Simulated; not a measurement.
The system is CrB2.

```xyz
3
Lattice="2.9700 0.0000 0.0000 -1.4850 2.5721 0.0000 0.0000 0.0000 3.0700" Properties=species:S:1:pos:R:3 pbc="T T T"
Cr    0.0000    0.0000    0.0000
B     1.4850    0.8574    1.5350
B     0.0000    1.7147    1.5350
```

Base run:

- Program: an electronic-structure code
- Functional: PBEsol
- Potentials or basis: built-in PAW
- Cutoff: 420 eV
- Density cutoff: 1680 eV
- k mesh: 10 × 10 × 9
- Occupations: fermi-dirac, width 0.05 eV
- Spin: collinear spin, ferromagnetic start
- Starting moments: [3.0, 0.0, 0.0] μB
- Hubbard terms: Cr d U = 2 eV

Its results: band gap on the k mesh none (metal or under the smearing width); pressure 0.9 GPa; net moment 2.15 μB per cell; site moments Cr +2.12; B -0.06 μB.

After a change of settings the same cell gave: band gap on the k mesh none (metal or under the smearing width); pressure -11.3 GPa; net moment 1.15 μB per cell; site moments Cr +1.08; B -0.01 μB. Which change was it?
A. functional from PBEsol to r2SCAN; cutoff from 420 eV to 500 eV; density cutoff from 1680 eV to 2000 eV; hubbard terms from Cr d U = 2 eV to none; hubbard projectors from ortho-atomic (the default) to none
B. hubbard terms from Cr d U = 2 eV to none; hubbard projectors from ortho-atomic (the default) to none
C. hubbard terms from Cr d U = 2 eV to Cr d U = 1 eV
D. functional from PBEsol to LDA; hubbard terms from Cr d U = 2 eV to none; hubbard projectors from ortho-atomic (the default) to none

B.

Caveats: a cell with one magnetic atom can't hold antiferromagnetic order, which such compounds often take; the PAW data sets come from PBE, with cores solved anew for the run's functional, which leaves a small shift of forces and pressure; the density of states is complete only up to the lowest level of the last band computed; the magnetic or orbital state may not be the lowest (some runs); the U is typed as a test and isn't derived for this compound (some runs).

Not every run made on this cell is shown here.

Run times: 9 timed runs behind this (inputs of 3 atoms) took 1.7 to 70 s of wall time each (median 7.3 s), on 2 threads of various AMD EPYC, Arm Neoverse and Intel Xeon processors. For example: LDA band structure, 1.7 s; r2SCAN band structure, 6.2 s. Launch command: `dft run input.yaml --threads 2 --pin off --max-ram 5632MiB --backend cpu --events-out ev --progress --plain --runs-dir out`. Each time covers all that its run computed. The hosts were shared, so the times are rough. The program was a development build.
